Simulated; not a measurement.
# HgS under changes of volume

One of the cells (21.736 Å³/atom); the others are scaled copies at fixed shape and fractional positions:

```xyz
2
Lattice="0.0000 2.7908 2.7908 2.7908 0.0000 2.7908 2.7908 2.7908 0.0000" Properties=species:S:1:pos:R:3 pbc="T T T"
Hg    0.0000    0.0000    0.0000
S     2.7908    2.7908    2.7908
```

Measurements of this composition are mostly on another form, of space group No. 152.

| Item | Value |
| --- | --- |
| Program | unnamed code |
| Functional | LDA |
| Potentials or basis | built-in PAW |
| Cutoff | 420 eV (not typed: the program's choice for these potentials) |
| k mesh | 8 × 8 × 8 |
| Occupations | fermi-dirac, width 0.05 eV |
| Spin | no spin polarisation |

| volume (Å³/atom) | energy over the lowest point (meV/atom) | pressure (GPa) |
| --- | --- | --- |
| 20.431 | 0.00 | -3.2 |
| 20.866 | 10.87 | -4.7 |
| 21.301 | ? | ? |
| 21.736 | 43.46 | -7.1 |
| 22.170 | 64.27 | -8.1 |
| 22.605 | 87.56 | -9.0 |
| 23.040 | 113.00 | -9.7 |

Q: What does the run at 21.301 Å³/atom give?

A: Energy over the lowest point 25.51 meV/atom; pressure -6.0 GPa.

Worked out: A Birch-Murnaghan fit of order 3 (a polynomial in V^(-2/3)) to the other rows has no minimum within the range. It gives 25.52 meV/atom at 21.301 Å³/atom, against the run's 25.51, and -dE/dV = -6.0 GPa, against -6.0.

Energies are extrapolated to zero smearing.

Caveats: the PAW data sets come from PBE, with cores solved anew for the run's functional, which leaves a small shift of forces and pressure.

Run times: 7 timed runs behind this (LDA single point; inputs of 2 atoms) needed 0.44 to 0.55 s of wall time each (median 0.54 s), on 2 threads of Intel Xeon Platinum 8581C (Emerald Rapids). Launch command: `dft run input.yaml --threads 2 --pin off --max-ram 5120MiB --backend cpu --events-out ev --progress --plain --runs-dir out`. The hosts were shared, so the times are rough. The program was a development build.
